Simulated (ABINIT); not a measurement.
Runs of ABINIT 10.8.3 (patched build) on CaF2 (Fluorite). The structure is cubic, space group Fm-3m (No. 225). The conventional cell has a = 5.462 Å, b = 5.462 Å, c = 5.462 Å, α = 90.00°, β = 90.00°, γ = 90.00°. Ca (site symmetry m-3m) is surrounded by 8 F at 2.37 Å. F (site symmetry -43m) has 4 Ca at 2.37 Å as nearest neighbours. 

```tsv
task	level	potentials or basis	cutoff (eV)	fine-grid cutoff	gap on the mesh (eV)	pressure (GPa)	V0 of scaled cells (Å³/atom)	B0 (GPa)
equation of state	PW91	JTH PAW PBE v2.0	762	1360.57 eV	-	-	13.83	78
single point	PBE	PseudoDojo NC SR PBE v0.4 stringent	1143	-	7.33	1.9	-	-
equation of state	PBE	JTH PAW PBE v2.0	762	1360.57 eV	-	-	13.94	77
single point	PBE	SPMS NC PBE v1.0	1088	-	7.34	1.9	-	-
single point	PBE	PseudoDojo NC SR PBE v0.5 stringent	1143	-	7.33	1.9	-	-
equation of state	AM05	JTH PAW PBE v2.0	762	1360.57 eV	-	-	(b)	(a)
single point	PBE	SG15 NC PBE v1.2	1088	-	7.33	2.0	-	-
equation of state	BLYP	JTH PAW PBE v2.0	762	1360.57 eV	-	-	14.24	74
single point	PBE	PseudoDojo NC SR PBE v0.4.1 standard	1143	-	7.33	1.9	-	-
single point	PBE	PseudoDojo NC SR PBE v0.5 standard	1143	-	7.33	1.9	-	-
```

Alike in all rows: no spin polarisation; cell as given; k mesh 8 × 8 × 8; smearing fermi-dirac 0.05 eV.

Question: Fill in the values left out.

Answer: (a) 81; (b) 13.49.

Caveats: pressures at fixed basis lie under the slope of the energies (some runs); the PAW data sets were made with another functional, which shifts forces and pressure a little (some runs).

A k mesh can miss the band edges.

Wall-clock times with 3 atoms in the input: PBE single point (6 runs), 44 to 55 s each; BLYP equation of state, 3.4 min; PBE equation of state, 3.5 min; AM05 equation of state, 4 min; PW91 equation of state, 4.1 min. They ran on one thread of Arm Neoverse V1 or Arm Neoverse V2. Launch command: `abinit run.abi > log 2>&1`. This isn't a like-for-like benchmark. The hosts were shared with other jobs.
